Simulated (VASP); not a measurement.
# TiAu under changes of volume

One of the cells (17.940 Å³/atom); the others are scaled copies at fixed shape and fractional positions:

```
Au Ti
1.0
     3.00625    0.00000    0.00000
    -1.50313    2.60349    0.00000
     0.00000    0.00000    4.58418
Au Ti
1 1
Cartesian
  0.0000 1.7357 2.2921
  0.0000 0.0000 0.0000
```

Measurements of this composition are mostly on another form, of space group No. 51.

| Item | Value |
| --- | --- |
| Program | VASP 6.6.1 |
| Functional | PBEsol |
| Potentials or basis | VASP PAW PBE potentials, release 64 (Au, Ti_sv) |
| Cutoff | 520 eV |
| k mesh | 10 × 10 × 6 |
| Occupations | fermi-dirac, width 0.05 eV |
| Spin | no spin polarisation |

| volume (Å³/atom) | energy over the lowest point (meV/atom) | pressure (GPa) |
| --- | --- | --- |
| 16.533 | 0.00 | 0.7 |
| 16.884 | ? | ? |
| 17.236 | 9.87 | -5.0 |
| 17.940 | 42.20 | -9.5 |
| 18.291 | 65.14 | -11.4 |
| 18.643 | 91.89 | -13.0 |

Question: What does the run at 16.884 Å³/atom give?

Answer: Energy over the lowest point 1.76 meV/atom; pressure -2.3 GPa.

Worked out: A Birch-Murnaghan fit of order 3 (a polynomial in V^(-2/3)) to the other rows has its minimum at 16.62 Å³/atom with B0 = V·E''(V) = 150 GPa and B' = 5.0 at fixed shape and positions, which overstates the stiffness. It gives 1.75 meV/atom at 16.884 Å³/atom, against the run's 1.76, and -dE/dV = -2.3 GPa, against -2.3.

Energies are extrapolated to zero smearing.

Caveats: the PAW data sets were made with another functional, which shifts forces and pressure a little.

Cost: 6 timed runs behind this (PBEsol equation of state; inputs of 2 atoms) took 47 to 55 s of wall time each (median 50 s), on one MPI rank of AMD EPYC 7R43 (Zen 3). Launch command: `mpirun -np 1 vasp_std > vasp.out`. The hosts were shared, so the times are rough.
